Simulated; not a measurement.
# TiAu (Pmma): band structure with PBE

Aim: the band structure of TiAu with PBE.

Program: an electronic-structure code. These are calculated values, not measurements. Logs are shortened: lines on timing, memory, paths and dates and some standing lists are left out, and cuts for length are marked.

### Step 1. Starting point

The structure is orthorhombic, space group Pmma (No. 51). The conventional cell has a = 4.615 Å, b = 2.955 Å, c = 4.948 Å, α = 90.00°, β = 90.00°, γ = 90.00°. Around Au (site symmetry mm2) lie 8 Ti at 2.83 to 2.90 Å and 4 Au at 2.89 to 2.96 Å. Ti (site symmetry mm2) has 8 Au at 2.83 to 2.90 Å and 4 Ti at 2.91 to 2.96 Å as nearest neighbours.

The cell is a database's computed one.

### Step 2. Band structure, PBE

Contents of input.yaml:

```yaml
crystal:
  lattice:
    - [4.61507137, 0.0, 0.0]
    - [0.0, 2.9551944, 0.0]
    - [0.0, 0.0, 4.947513]
  atoms:
    - { symbol: Au, position: [0.75, 0.5, 0.67588952] }
    - { symbol: Au, position: [0.25, 0.5, 0.32411048] }
    - { symbol: Ti, position: [0.75, 0.0, 0.17980949] }
    - { symbol: Ti, position: [0.25, 0.0, 0.82019051] }
hamiltonian:
  xc: pbe
  pseudopotentials: { kind: paw }
kpoints:
  mp_grid: { grid: [6, 9, 6] }
  band_path:
    path:
      - [[0.0, 0.0, 0.0], [0.0, -0.5, 0.0], [-0.5, -0.5, 0.0], [-0.5, 0.0, 0.0], [0.0, 0.0, 0.0], [0.0, 0.0, -0.5], [0.0, -0.5, -0.5], [-0.5, -0.5, -0.5], [-0.5, 0.0, -0.5], [0.0, 0.0, -0.5]]
      - [[-0.5, 0.0, 0.0], [-0.5, 0.0, -0.5]]
      - [[0.0, -0.5, -0.5], [0.0, -0.5, 0.0]]
      - [[-0.5, -0.5, 0.0], [-0.5, -0.5, -0.5]]
    npoints: 14
scf:
  occupations: { method: fermi_dirac, width: 0.05 }
  n_extra_bands: 10
output:
  forces: true
  stress: true
  eigenvalues: true
  fatbands: false
```

Potentials or basis: built-in PAW.

Command:

```
> dft run input.yaml --threads 2 --pin off --max-ram 5632MiB --backend cpu --events-out ev --progress --plain --runs-dir out
```

Log:

```text
Warning: RAYON_NUM_THREADS=2 ignored (pool sized by the plan → 2); use --threads N
scf.n_extra_bands = 10 over 31 filled bands (N_el = 62.0): the run solves 41 bands
Engine: dft, aarch64-unknown-linux-gnu
Pseudopotentials: kind: paw
Pseudopotential: Au, paw, valence charge 19, recommended cutoff 420 eV (normal), Au.paw
Pseudopotential: Ti, paw, valence charge 12, recommended cutoff 420 eV (normal), Ti.paw
Functional definition: PBE
  parameter kappa = 0.804
  parameter beta = 0.06672455060314922
  exchange = pbe_x(kappa = kappa, mu = beta*pi^2/3)
  correlation = pbe_c(beta = beta)
Crystal: 4 atoms, lattice volume = 67.476 Å³
Basis set: ecut = 420 eV, 1311 PW (Γ), exchange–correlation on 64×40×72 points (8 copies of the dense FFT grid, shifted against one another)
Bands: 41, of which v1, the nominal top of the filled ones, is band 31 counted from 1 (30 counted from 0)
Symmetry: 8 space group operations
Space group: Pmma (ITA 51), of the structure as read, at distance tolerance 4.1e-5 Å
k-points: 80 of 324
Non-local potential: Au, projectors of the file, l = 0: 3, l = 1: 2, l = 2: 2, l = 3: 1
Non-local potential: Ti, projectors of the file, l = 0: 3, l = 1: 2, l = 2: 3, l = 3: 1
PAW form: soft (Blöchl's): semilocal exchange-correlation on the pseudo side does not see the compensation charge
PAW one-centre angular grid: Au, 590 points (default); XC on 64 Gauss nodes
PAW one-centre angular grid: Ti, 590 points (default); XC on 64 Gauss nodes
Initial density: superposition of atomic densities (neutral atoms: chi_scale 0, normalization atom), corrected by the library's trained network
Initial wavefunctions: pseudopotential atomic-orbital guess
Functional: x = pbe(κ = 0.804, μ = 0.2195149727645171), c = pbe(β = 0.06672455060314922)
SCF iter   1: F=—  HF=-31299.524414 eV  |F-HF|=—  |Δ(HF+E_count)|=         —  Δρ=5.28e-3  dr2=1.47e-2  ethr=1.77e-3  ⟨swp⟩=4.2  Hψ=10133  notcnv=0  defer=14
preconditioner: auto → Kerker (q_TF=auto, 2.690 Å⁻¹)  [metal: Δε(μ)=0.006 eV  Ē_g=6.574 eV  σ=0.050 eV  W_gap=0.03  n_scr=20 (ndim 8)  ℏωp=24.8 eV  f_vac=0.000  D(μ)=6.49/eV (n_scr^D=74)]
SCF iter   2: F=—  HF=-31299.524500 eV  |F-HF|=—  |Δ(HF+E_count)|=   8.54e-5  Δρ=2.91e-3  dr2=4.96e-3  ethr=2.38e-5  ⟨swp⟩=1.4  Hψ=4073  notcnv=0  defer=74
SCF iter   3: F=—  HF=-31299.524073 eV  |F-HF|=—  |Δ(HF+E_count)|=   4.27e-4  Δρ=5.53e-4  dr2=3.92e-4  ethr=8.00e-6  ⟨swp⟩=2.3  Hψ=4347  notcnv=0  defer=74
SCF iter   4: F=—  HF=-31299.523995 eV  |F-HF|=—  |Δ(HF+E_count)|=   7.80e-5  Δρ=1.34e-4  dr2=2.89e-5  ethr=6.33e-7  ⟨swp⟩=2.2  Hψ=4205  notcnv=0  defer=74
SCF iter   5: F=—  HF=-31299.524036 eV  |F-HF|=—  |Δ(HF+E_count)|=   4.07e-5  Δρ=3.97e-5  dr2=1.11e-6  ethr=4.66e-8  ⟨swp⟩=2.1  Hψ=4176  notcnv=0  defer=74
SCF iter   6: F=-31299.524036 eV  HF=-31299.524036 eV  |F-HF|=2.84e-8  |Δ(HF+E_count)|=   8.12e-8  Δρ=1.41e-5  dr2=7.24e-8  ethr=1.61e-10  ⟨swp⟩=7.4  Hψ=13733  notcnv=0
SCF 1 converged in 6 iterations: F = -31299.524036 eV  dr2 = 7.24e-8
NSCF: frozen V_eff on 172 k-points
SCF converged after 6 iterations
Free energy (F): -31299.524036 eV
Harris-Foulkes:  -31299.524036 eV  (|F-HF|=2.84e-8)
Internal energy: -31299.473313 eV  (E = F + TS)
E sigma→0 (E₀):  -31299.498674 eV
Entropy (-TS):   -0.050722 eV (-12.681 meV/atom)
Fermi energy:    17.690446 eV
--- Per-component energies (eV) ---
  E_band       = -774.257733
  E_kinetic    = 1751.673716
  E_local      = -5303.373447  (includes V_loc(G=0)·N_el)
  E_nonlocal   = 157.750645
  E_hartree    = 2238.227742
  E_xc         = -653.506498
  E_vxc        = -797.867267  (∫ρ·V_xc dr)
  E_paw        = -21504.352856  (= ΣΔE_a)
  E_vpaw       = -1058.904034  (= ΣTr[D̂ρ^β])
  E_aug_tail   = 0.003122  (compensation charges beyond the density's cutoff)
  E_ewald      = -7985.895738
  E_smearing   = -0.050722  (= −TS)
  E_closure    = 0.000000  (closes the sum)
  Σ components = -31299.524036   (vs F -31299.524036, Δ=0.00e0)
--- Forces (eV/Å), atoms counted from 1 ---
  atom   1  Au     0.00000000     0.00000000     0.18927006
  atom   2  Au     0.00000000     0.00000000    -0.18927006
  atom   3  Ti     0.00000000     0.00000000     0.27398554
  atom   4  Ti     0.00000000     0.00000000    -0.27398554
  max |Σ_I F_I| component: 0.00e0 eV/Å
--- Stress (GPa, compression-positive) ---
        1.829437       0.000000       0.000000
        0.000000      -1.498864       0.000000
        0.000000       0.000000       1.560621
  P = ⅓ Tr σ = 0.6304 GPa (6.304 kbar)
--- Band table (eV; the first three rows and the last of 80) ---
  k-point 0: bands = ["-88.5987", "-88.5948", "-40.0514", "-40.0247", "-39.9899", "-39.9827", "-39.9268", "-39.9177", "-39.4703", "-39.4288", "-15.8186", "-15.8175", "-15.7029", "-15.6101", "-15.5202", "-15.4886", "8.9159", "11.1592", "11.2664", "11.4165", "11.5375", "13.0823", "13.1964", "13.2602", "13.6888", "13.8079", "13.8878", "14.8561", "16.4338", "17.3346", "17.4430", "17.7078", "17.7216", "19.4037", "19.6317", "19.7020", "19.9845", "20.1374", "20.5122", "21.7819", "23.0879"]
  k-point 1: bands = ["-88.5987", "-88.5948", "-40.0513", "-40.0251", "-39.9929", "-39.9829", "-39.9267", "-39.9177", "-39.4671", "-39.4284", "-15.8177", "-15.8165", "-15.7070", "-15.6111", "-15.5203", "-15.4888", "9.1050", "11.1789", "11.3373", "11.4564", "11.6206", "13.1045", "13.1237", "13.3182", "13.6514", "13.7148", "13.8626", "14.4195", "16.4391", "17.2420", "17.3819", "17.6437", "17.6672", "19.5764", "19.6108", "19.7880", "19.8107", "19.8716", "20.1573", "22.7216", "23.2095"]
  k-point 2: bands = ["-88.5986", "-88.5948", "-40.0510", "-40.0255", "-39.9991", "-39.9831", "-39.9267", "-39.9177", "-39.4603", "-39.4280", "-15.8158", "-15.8141", "-15.7155", "-15.6131", "-15.5205", "-15.4891", "9.5999", "11.1145", "11.4551", "11.6437", "11.8299", "12.8099", "13.1541", "13.3009", "13.4476", "13.7381", "13.7600", "13.8071", "16.4192", "17.1326", "17.2771", "17.5086", "17.5802", "18.9837", "19.3187", "19.4950", "19.5734", "20.1928", "20.9352", "22.7360", "23.8508"]
  k-point 79: bands = ["-88.5941", "-88.5941", "-40.0350", "-40.0350", "-40.0053", "-40.0053", "-39.9745", "-39.9745", "-39.4178", "-39.4178", "-15.8024", "-15.8024", "-15.7945", "-15.7945", "-15.6100", "-15.6100", "11.1870", "11.1870", "11.5494", "11.5494", "12.4643", "12.4643", "12.5623", "12.5623", "14.2789", "14.2789", "15.9336", "15.9336", "17.3362", "17.3362", "18.1268", "18.1268", "18.4114", "18.4114", "19.6566", "19.6566", "19.8700", "19.8700", "20.5334", "20.5334", "23.0475"]
```

It took 7.6 s on 2 threads of Arm Neoverse V2, shared host; peak memory 0.47 GiB.

Results:

```
Free energy            : -31299.5240 eV
Pressure               : 0.6 GPa
Largest force          : 0.274 eV/Å
Band gap on the k mesh : none (metal or under the smearing width)
```

Forces in eV/Å, atoms in the order of the input:
```
Au   0.000  0.000  0.189
Au   0.000  0.000 -0.189
Ti   0.000  0.000  0.274
Ti   0.000  0.000 -0.274
```

Levels at the corners of the path, in eV from the Fermi level:
```tsv
point	band 29	band 30	band 31	band 32	band 33	band 34	band 35	band 36
Γ	-1.26	-0.36	-0.25	0.02	0.03	1.71	1.94	2.01
X	-1.27	-1.03	-1.01	-0.08	-0.05	1.01	1.83	2.39
S	-1.29	-1.29	-0.87	-0.87	0.44	0.44	2.30	2.30
Y	-0.57	-0.57	0.15	0.15	0.48	0.48	1.66	1.66
Γ	-1.26	-0.36	-0.25	0.02	0.03	1.71	1.94	2.01
Z	-1.29	-0.59	-0.46	-0.25	-0.15	0.96	1.50	1.66
U	-1.16	-0.69	-0.18	0.16	0.37	2.04	2.22	2.33
R	-0.08	-0.08	0.02	0.02	0.70	0.70	2.00	2.00
T	-2.70	-2.70	-0.59	-0.59	0.64	0.64	1.24	1.24
Z	-1.29	-0.59	-0.46	-0.25	-0.15	0.96	1.50	1.66
Y	-0.57	-0.57	0.15	0.15	0.48	0.48	1.66	1.66
T	-2.70	-2.70	-0.59	-0.59	0.64	0.64	1.24	1.24
U	-1.16	-0.69	-0.18	0.16	0.37	2.04	2.22	2.33
X	-1.27	-1.03	-1.01	-0.08	-0.05	1.01	1.83	2.39
S	-1.29	-1.29	-0.87	-0.87	0.44	0.44	2.30	2.30
R	-0.08	-0.08	0.02	0.02	0.70	0.70	2.00	2.00
```

Caveat: spin-orbit coupling is left out, which moves the levels of the heavy elements.
